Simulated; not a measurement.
**CaCd2As2 (P-3m1) under several functionals**

Plane-wave DFT with scalar-relativistic PAW potentials. The same structure was relaxed (cell and atoms, symmetry kept) in separate runs at each level. No spin polarisation.

Problem. How do the levels LDA, PBE, r2SCAN compare?

Solution.
| level | cutoff (eV) | k mesh | V (Å³/atom) | a (Å) | c (Å) | gap (eV) | B0 (GPa) |
| --- | --- | --- | --- | --- | --- | --- | --- |
| LDA | 420 | 12×12×6 | 22.526 | 4.316 | 6.982 | 0.29 | 61 |
| r2SCAN | 500 | 6×6×4 | 24.213 | 4.408 | 7.194 | 0.77 | – |
| PBE | 420 | 12×12×6 | 24.749 | 4.446 | 7.228 | 0.21 | 49 |

The usual order of volumes, LDA < PBE, holds here (22.526, 24.749 Å³/atom). As a rule LDA overbinds; PBE's gradient term for exchange weakens bonds. r2SCAN lies 2.2 % under PBE in volume. B0 goes from 61.1 to 48.9 GPa as the volume grows by 9.9 %; on one curve with B' = 4.5 the volume alone, B ∝ V^(−B'), would give 40.1 GPa, and the rest of the difference is the functional's own stiffness. Each gap belongs to its own cell, so it mixes the functional's effect with that of the volume; gaps are the least found on the k mesh or on a band path.

Run times: 11 of the runs behind this (inputs of 5 atoms) took 94 s to 7.6 min of wall time each (median 4.5 min), on one thread of Arm Neoverse V1 or Intel Xeon at 2.5 GHz (Skylake/Cascade Lake). For example: r2SCAN cell relaxation, 94 s; PBE cell relaxation, 7.6 min. This isn't a like-for-like benchmark. The hosts were shared, and the program was a development build.
